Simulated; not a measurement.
Runs of the program on MoPt2. It takes space group Immm (No. 71, orthorhombic). Conventional cell: a = 2.748 Å, b = 3.915 Å, c = 8.238 Å, α = 90.00°, β = 90.00°, γ = 90.00°. Around Pt (site symmetry mm2) lie 3 Pt at 2.42 to 2.75 Å and 4 Mo at 2.68 Å. Mo (site symmetry mmm) is surrounded by 10 Pt at 2.68 to 2.91 Å and 2 Mo at 2.75 Å.

| level | gap on the mesh (eV) | pressure (GPa) | relaxed volume (Å³/atom) |
| --- | --- | --- | --- |
| PBEsol+D3(BJ)-ATM | none | 0.0 | 14.59 |
| PBEsol | none | 0.0 | 14.87 |
| PBEsol+D4 | none | 0.0 | 14.67 |
| PBEsol+D3(BJ) | none | 0.0 | (a) |

Alike in all rows: task relaxation of cell and atoms; potentials or basis built-in PAW; no spin polarisation; cell relaxed; k mesh 12 × 12 × 12; cutoff (eV) 420; smearing fermi-dirac 0.05 eV.

Fill in the values left out.

(a) 14.48.

Caveats: the plane-wave basis is chosen anew once the cell has moved, so the energies of steps on either side of that aren't comparable; the PAW data sets come from PBE, with cores solved anew for the run's functional, which leaves a small shift of forces and pressure; pairwise dispersion overbinds metals, which lowers pressure and volume (some runs).

A k mesh can miss the band edges, and the runs leave out spin-orbit coupling on Mo, Pt.

A gap of «none» marks a metal or a gap under the smearing width.

Run times: 4 timed runs behind this (inputs of 3 atoms) took 51 to 76 s of wall time each, on 2 threads of AMD EPYC 7R43 (Zen 3). Of these: PBEsol+D3(BJ) cell relaxation, 51 s; PBEsol+D4 cell relaxation, 58 s; PBEsol cell relaxation, 74 s. Each time covers all that its run computed. The hosts were shared with other jobs. The program was a development build.
